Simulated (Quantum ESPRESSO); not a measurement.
# Cr (Im-3m) in Quantum ESPRESSO: single point with vdW-DF3-opt1+U

Aim: the single point of Cr with vdW-DF3-opt1+U.

Program: Quantum ESPRESSO 7.5. These are calculated values, not measurements. Logs are shortened: lines on timing, memory, paths and dates and some standing lists are left out, and cuts for length are marked.

## Step 1: The crystal as given

Symmetry: Im-3m, No. 229, cubic system. The conventional cell has a = 2.969 Å, b = 2.969 Å, c = 2.969 Å, α = 90.00°, β = 90.00°, γ = 90.00°. Cr (site symmetry m-3m) is surrounded by 8 Cr at 2.57 Å.

## Step 2: Single point, vdW-DF3-opt1+U, collinear spin, ferromagnetic start

pw.in reads:

```
&CONTROL
  calculation = 'scf'
  prefix = 'pwscf'
  outdir = './tmp'
  pseudo_dir = './pseudo'
  tprnfor = .true.
  tstress = .true.
  disk_io = 'nowf'
/
&SYSTEM
  ibrav = 0
  A = 2.57114226
  nat = 1
  ntyp = 1
  ecutwfc = 122
  ecutrho = 489
  nbnd = 16
  input_dft = 'vdw-df3-opt1'
  occupations = 'smearing'
  smearing = 'gaussian'
  degauss = 0.00999582
  nspin = 2
  starting_magnetization(1) = 0.2143
  starting_ns_eigenvalue(1,1,1) = 0.892
  starting_ns_eigenvalue(2,1,1) = 0.026
  starting_ns_eigenvalue(3,1,1) = 0.804
  starting_ns_eigenvalue(4,1,1) = 0.785
  starting_ns_eigenvalue(5,1,1) = 0.825
  starting_ns_eigenvalue(1,2,1) = 0.785
  starting_ns_eigenvalue(2,2,1) = 0.161
  starting_ns_eigenvalue(3,2,1) = 0.587
  starting_ns_eigenvalue(4,2,1) = 0.073
  starting_ns_eigenvalue(5,2,1) = 0.94
  nosym = .true.
/
&ELECTRONS
  conv_thr = 2d-10
  electron_maxstep = 120
  mixing_beta = 0.9
/
ATOMIC_SPECIES
Cr    51.9961 Cr.upf
CELL_PARAMETERS alat
  -0.5773502698    0.5773502698    0.5773502698
   0.5773502698   -0.5773502698    0.5773502698
   0.5773502698    0.5773502698   -0.5773502698
ATOMIC_POSITIONS alat
Cr     0.0000000000    0.0000000000    0.0000000000
K_POINTS automatic
10 10 10 0 0 0
HUBBARD {ortho-atomic}
U Cr-3d 3.0
```

Potentials or basis: PseudoDojo 0.4.1 SR PBE standard.

On the command line:

```sh
$ OMP_NUM_THREADS=1 pw.x -in pw.in > pw.out
```

pw.out:

```text
This program is part of the open-source Quantum ESPRESSO suite
     for quantum simulation of materials; please cite
         "P. Giannozzi et al., J. Phys.:Condens. Matter 21 395502 (2009);
         "P. Giannozzi et al., J. Phys.:Condens. Matter 29 465901 (2017);
         "P. Giannozzi et al., J. Chem. Phys. 152 154105 (2020);
     in publications or presentations arising from this work. More details at

     IMPORTANT: XC functional enforced from input :
     Exchange-correlation= VDW-DF3-OPT1
                           (   1   4  45   0   3   0   0)
     Any further DFT definition will be discarded
     Please, verify this is what you really want

     G-vector sticks info
     --------------------
     sticks:   dense  smooth     PW     G-vecs:    dense   smooth      PW
     Sum         861     861    303                15995    15995    3319

     Using Slab Decomposition

     bravais-lattice index     =            0
     lattice parameter (alat)  =       4.8588  a.u.
     unit-cell volume          =      88.2984 (a.u.)^3
     number of atoms/cell      =            1
     number of atomic types    =            1
     number of electrons       =        14.00
     number of Kohn-Sham states=           16
     kinetic-energy cutoff     =     122.0000  Ry
     charge density cutoff     =     489.0000  Ry
     scf convergence threshold =      2.0E-10
     mixing beta               =       0.9000
     number of iterations used =            8  plain     mixing
     Exchange-correlation= VDW-DF3-OPT1
                           (   1   4  45   0   3   0   0)
     Hubbard projectors: ortho-atomic
     Hubbard parameters of DFT+U (Dudarev formulation) in eV:
     U(Cr-3d) =  3.0000

     Internal variables: lda_plus_u =T, lda_plus_u_kind = 0

     Internal variables: orbital_resolved =F, hub_pot_fix =F, apply_U = F

     celldm(1)=   4.858755  celldm(2)=   0.000000  celldm(3)=   0.000000
     celldm(4)=   0.000000  celldm(5)=   0.000000  celldm(6)=   0.000000

     crystal axes: (cart. coord. in units of alat)
               a(1) = (  -0.577350   0.577350   0.577350 )
               a(2) = (   0.577350  -0.577350   0.577350 )
               a(3) = (   0.577350   0.577350  -0.577350 )

     reciprocal axes: (cart. coord. in units 2 pi/alat)
               b(1) = (  0.000000  0.866025  0.866025 )
               b(2) = (  0.866025  0.000000  0.866025 )
               b(3) = (  0.866025  0.866025  0.000000 )

     PseudoPot. # 1 for Cr read from file:
     Cr.upf
     Pseudo is Norm-conserving + core correction, Zval = 14.0
     Generated using ONCVPSP code by D. R. Hamann
     Using radial grid of 1638 points,  6 beta functions with:
                l(1) =   0
                l(2) =   0
                l(3) =   1
                l(4) =   1
                l(5) =   2
                l(6) =   2

     atomic species   valence    mass     pseudopotential
     Cr               14.00    51.99610     Cr( 1.00)

     Starting magnetic structure
     atomic species   magnetization
     Cr              0.214

     No symmetry found

[... 128 lines left out ...]
       0.972 -0.034  0.231 -0.000 -0.000
      -0.000 -0.000  0.000 -0.453 -0.892
      -0.212  0.291  0.933 -0.000  0.000
     occupation matrix ns (before diag.):
       0.200  0.000 -0.000  0.000 -0.000
       0.000  0.089 -0.000  0.000 -0.000
      -0.000 -0.000  0.089  0.000  0.000
       0.000  0.000  0.000  0.200  0.000
      -0.000 -0.000  0.000  0.000  0.089

     Number of occupied Hubbard levels =    5.0027

     WARNING!!! Modifying starting ns matrices according to input values

     =================== HUBBARD OCCUPATIONS ===================
     ------------------------ ATOM    1 ------------------------
     Tr[ns(  1)] (up, down, total) =   3.33200  2.54600  5.87800
     Atomic magnetic moment for atom   1 =   0.78600
     SPIN  1
     eigenvalues:
       0.026  0.785  0.804  0.825  0.892
     eigenvectors (columns):
       0.000  0.242 -0.000 -0.970  0.000
       0.823 -0.000 -0.520  0.000  0.227
       0.329  0.000  0.763  0.000  0.556
      -0.000  0.970 -0.000  0.242  0.000
      -0.463 -0.000 -0.383 -0.000  0.799
     occupation matrix ns (before diag.):
       0.823 -0.000 -0.000 -0.009  0.000
      -0.000  0.281 -0.199  0.000  0.312
[... 6 lines left out ...]
     eigenvectors (columns):
      -0.892  0.000  0.000  0.000  0.453
      -0.000 -0.956 -0.276  0.099  0.000
       0.000  0.034  0.231  0.972  0.000
       0.453  0.000  0.000 -0.000  0.892
       0.000 -0.291  0.933 -0.212 -0.000
     occupation matrix ns (before diag.):
       0.251  0.000  0.000  0.350  0.000
       0.000  0.200  0.033  0.000 -0.123
       0.000  0.033  0.774 -0.000 -0.037
       0.350  0.000 -0.000  0.762 -0.000
       0.000 -0.123 -0.037 -0.000  0.560

     Number of occupied Hubbard levels =    5.8780

     Threshold (ethr) on eigenvalues was too large:
     Diagonalizing with lowered threshold

     Davidson diagonalization with overlap
     ethr =  8.45E-04,  avg # of iterations =  1.0

     total energy              =    -177.66983783 Ry
     estimated scf accuracy    <       0.33683034 Ry
[... 94 lines left out ...]
     iteration # 11     ecut=   122.00 Ry     beta= 0.90
     Davidson diagonalization with overlap
     ethr =  1.00E-11,  avg # of iterations =  1.8

     Magnetic moment per site  (integrated on atomic sphere of radius R)
     atom   1 (R=0.413)  charge= 12.4732  magn=  3.4888

     End of self-consistent calculation

     =================== HUBBARD OCCUPATIONS ===================
     ------------------------ ATOM    1 ------------------------
     Tr[ns(  1)] (up, down, total) =   4.52794  0.59368  5.12162
     Atomic magnetic moment for atom   1 =   3.93425
     SPIN  1
     eigenvalues:
       0.864  0.864  0.864  0.968  0.968
     eigenvectors (columns):
       0.000  0.000 -0.000  0.450 -0.893
       0.323 -0.256  0.911 -0.000  0.000
       0.065  0.967  0.248  0.000  0.000
       0.000 -0.000  0.000  0.893  0.450
       0.944  0.021 -0.328 -0.000  0.000
     occupation matrix ns (before diag.):
       0.968 -0.000 -0.000 -0.000 -0.000
      -0.000  0.864  0.000 -0.000 -0.000
[... 6 lines left out ...]
     eigenvectors (columns):
      -0.000 -0.000 -0.000  0.918  0.397
      -0.218  0.071  0.973  0.000  0.000
      -0.342  0.929 -0.144  0.000 -0.000
      -0.000  0.000 -0.000 -0.397  0.918
       0.914  0.364  0.178  0.000  0.000
     occupation matrix ns (before diag.):
       0.180  0.000  0.000  0.000  0.000
       0.000  0.078 -0.000  0.000  0.000
       0.000 -0.000  0.078 -0.000  0.000
       0.000  0.000 -0.000  0.180 -0.000
       0.000  0.000  0.000 -0.000  0.078

     Number of occupied Hubbard levels =    5.1216

     Number of k-points >= 100: set verbosity='high' to print the bands.

     the Fermi energy is    17.4035 ev

!    total energy              =    -177.72426651 Ry
     estimated scf accuracy    <          2.7E-11 Ry
     smearing contrib. (-TS)   =      -0.00053507 Ry
     internal energy E=F+TS    =    -177.72373144 Ry

     The total energy is F=E-TS. E is the sum of the following terms:
     one-electron contribution =     -63.66971478 Ry
     hartree contribution      =      39.68210891 Ry
     xc contribution           =     -26.70124082 Ry
     ewald contribution        =    -127.13690785 Ry
     Hubbard energy            =       0.10202311 Ry

     total magnetization       =     3.95 Bohr mag/cell
     absolute magnetization    =     3.95 Bohr mag/cell

     convergence has been achieved in  11 iterations

     Forces acting on atoms (cartesian axes, Ry/au):

     atom    1 type  1   force =     0.00000000    0.00000000    0.00000000

     Total force =     0.000000     Total SCF correction =     0.000002

     Computing stress (Cartesian axis) and pressure

          total   stress  (Ry/bohr**3)                   (kbar)     P=      502.42
   0.00341537  -0.00000001   0.00000000          502.42       -0.00        0.00
  -0.00000001   0.00341548  -0.00000000           -0.00      502.43       -0.00
   0.00000000  -0.00000000   0.00341536            0.00       -0.00      502.42

=------------------------------------------------------------------------------=
   JOB DONE.
=------------------------------------------------------------------------------=
```

Run time: 9.3 min. Hardware: 1 thread of Arm Neoverse V2, shared host; peak memory 0.73 GiB.

Results:

| Property | Result |
| --- | --- |
| Free energy | -2418.0618 eV |
| Pressure | 50.2 GPa |
| Band gap on the k mesh | none (metal or under the smearing width) |
| Net moment | 3.95 μB per cell |
| Absolute moment | 3.95 μB per cell |
| Site moments | Cr +3.49 μB |
| Valence electrons inside the program's atomic spheres | Cr 12.47 |

Eigenvalues of the final occupation matrices:
```
   site  spin  trace               eigenvalues
Cr 1 3d     1   4.53  0.86 0.86 0.86 0.97 0.97
Cr 1 3d     2   0.59  0.08 0.08 0.08 0.18 0.18
```

Caveat: the potentials were made for another functional, which shifts forces and pressure; the pressure on the cell as given is tens of GPa; the U is typed as a test and isn't derived for this compound.

## Step 3: For comparison

An earlier run on the cell as given: functional PBE; potentials or basis SSSP 1.3 efficiency PBE; cutoff 748 eV; density cutoff 5987 eV; k mesh 12 × 12 × 12; occupations fermi-dirac, width 0.05 eV; collinear spin, ferromagnetic start; starting moments [3.0] μB.

* Pressure: -24.8 GPa
* Band gap on the k mesh: none (metal or under the smearing width)
* Net moment: 0.00 μB per cell
* Absolute moment: 0.00 μB per cell
* Valence electrons inside the program's atomic spheres: Cr 12.31
